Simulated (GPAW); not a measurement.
Runs of GPAW 26.7.0 on KBr. It takes space group Fm-3m (No. 225, cubic). Conventional cell: a = 6.600 Å, b = 6.600 Å, c = 6.600 Å, α = 90.00°, β = 90.00°, γ = 90.00°. Br (site symmetry m-3m) is surrounded by 6 K at 3.30 Å. K (site symmetry m-3m) has 6 Br at 3.30 Å as nearest neighbours. 

| level | gap on the mesh (eV) | pressure (GPa) | relaxed volume (Å³/atom) |
| --- | --- | --- | --- |
| PBEsol | 4.35 | 0.0 | (c) |
| PBEsol+D3(BJ) | 4.51 | 0.0 | 33.02 |
| PBEsol+D3(BJ)+ATM | 4.49 | 0.0 | 33.21 |
| PBEsol+D4 | 4.41 | 0.1 | (b) |
| PBEsol+D3 | (a) | 0.0 | 34.79 |

Alike in all rows: task relaxation of cell and atoms; potentials or basis PAW data sets generated in the run's folder for this functional, pw; no spin polarisation; cell relaxed; k mesh 7 × 7 × 7; cutoff (eV) 600; smearing fermi-dirac 0.05 eV.

Question: Estimate the missing entries.

Answer: (a) 4.37; (b) 34.17; (c) 35.06.

Caveats: the real-space grid changes only in steps as the cell moves.

A k mesh can miss the band edges, and the runs leave out spin-orbit coupling on Br.

Runs at the PBE level aren't shown here.

Timing: 5 timed runs behind this (inputs of 2 atoms) needed 46 to 83 s of wall time each (median 60 s), on one thread of Arm Neoverse V1. Of these: PBEsol cell relaxation, 46 s; PBEsol+D3 cell relaxation, 46 s; PBEsol+D3(BJ) cell relaxation, 60 s; PBEsol+D4 cell relaxation, 83 s. This isn't a like-for-like benchmark. The hosts were shared with other jobs.
